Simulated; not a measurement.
Stress against strain in Bi2Te3

```yaml
crystal:
  lattice:
    - [2.20850, 1.27508, 9.94667]
    - [-2.20850, 1.27508, 9.94667]
    - [0.00000, -2.55016, 9.94667]
  atoms:
    - { symbol: Bi, position: [0.81200, 0.81200, 0.81200] }
    - { symbol: Bi, position: [0.40200, 0.40200, 0.40200] }
    - { symbol: Te, position: [0.61100, 0.61100, 0.61100] }
    - { symbol: Te, position: [0.20000, 0.20000, 0.20000] }
    - { symbol: Te, position: [0.00000, 0.00000, 0.00000] }
```

Atom numbers follow the list: Bi1, Bi2, Te3, Te4, Te5.

The geometry is COD entry 9012858, unchecked; take it as a test cell.

Spin–orbit coupling is left out, though it moves levels of the heavy atoms by tenths of an eV or more.

Computed with an electronic-structure code, DFT, PBE, all-electron LAPW, scalar-relativistic.

The runs use a Γ-centred 8×8×8 k mesh, Fermi–Dirac smearing of 0.08 eV, basis error target 1 meV/atom, no spin polarisation.

The strain is applied along the Cartesian axes of the cell as listed (the other components stay zero). Fractional coordinates are held (clamped ions).

σ is the change of stress from the unstrained cell, whose pressure is 1.69 GPa (positive in compression); in σ tension is positive, so slopes are stress–strain coefficients at that pressure. In a metal the k mesh adds noise.

Only quantities that a quadratic follows smoothly over the whole series are listed; rougher ones are left out.

```
εxx = εyy  σzz (GPa)  σxx (GPa)
  -0.0300      -3.26      -3.82
  -0.0200      -2.05      -2.44
  -0.0100      -0.97      -1.17
   0.0000       0.00       0.00
   0.0100       0.87       1.07
   0.0300       2.34       2.92
```

Problem. Fit the series and read off the stiffness at zero strain.

Solution. Least-squares fits y = p0 + p1 x + p2 x² to the rows give σzz (GPa): p1 = 93.1, p2 = -510; σxx (GPa): p1 = 112, p2 = -500. So C13 + C23 = 93 GPa and C11 + C12 = 112 GPa, for these axes.

Problem. One run, at εxx = εyy = 0.0200, is withheld. Predict its row.

Solution. The fits give 1.66, 2.05; the run gave 1.64, 2.04.

Time and hardware: 7 timed runs behind this (inputs of 5 atoms) took 78 s to 4.1 min of wall time each (median 2 min), on 2 threads of various Arm Neoverse and Intel Xeon processors. Launch command: `dft run input.yaml --threads 2 --pin off --max-ram 6144MiB --backend cpu --events-out ev --progress --plain --runs-dir out`. The hosts were shared, and the program was a development build.
